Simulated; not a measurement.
## TiMo under changes of volume

One of the cells (15.989 Å³/atom); the others are scaled copies at fixed shape and fractional positions:

```
CELL_PARAMETERS angstrom
1.59357 -2.36042 0.00000
1.59357 2.36042 0.00000
0.00000 0.00000 4.25072
ATOMIC_POSITIONS crystal
Mo 0.00000 0.00000 0.00000
Ti 0.50000 0.50000 0.50000
```

The cell comes from a database or a generator and needn't be the stable form of this composition.

- Program: an electronic-structure code
- Functional: HSE06
- Potentials or basis: built-in PAW
- Cutoff: 420 eV (not typed: the program's choice for these potentials)
- k mesh: 6 × 6 × 4
- Occupations: fermi-dirac, width 0.05 eV
- Spin: no spin polarisation

| volume (Å³/atom) | energy over the lowest point (meV/atom) | pressure (GPa) |
| --- | --- | --- |
| 15.030 | ? | ? |
| 15.350 | 3.30 | 3.8 |
| 15.669 | 0.00 | -0.2 |
| 15.989 | 4.24 | -3.9 |
| 16.309 | 15.37 | -7.2 |
| 16.629 | 32.81 | -10.2 |
| 16.948 | 56.01 | -13.0 |

**Question.** What does the run at 15.030 Å³/atom give?

**Answer.** Energy over the lowest point 14.94 meV/atom; pressure 8.2 GPa.

Worked out: A Birch-Murnaghan fit of order 3 (a polynomial in V^(-2/3)) to the other rows has its minimum at 15.64 Å³/atom with B0 = V·E''(V) = 185 GPa and B' = 3.3 at fixed shape and positions, which overstates the stiffness. It gives 14.80 meV/atom at 15.030 Å³/atom, against the run's 14.94, and -dE/dV = 7.9 GPa, against 8.2.

Energies are extrapolated to zero smearing.

Caveats: all runs use coarse meshes; the PAW data sets come from PBE, with cores solved anew for the run's functional, which leaves a small shift of forces and pressure; the thresholds are loose for stress.

Cost: 7 timed runs behind this (HSE06 single point; inputs of 2 atoms) took 27 to 49 s of wall time each (median 35 s), on one NVIDIA H100 GPU, with 2 threads of AMD EPYC 7R13 (Zen 3). The hosts were shared, and the program was a development build.
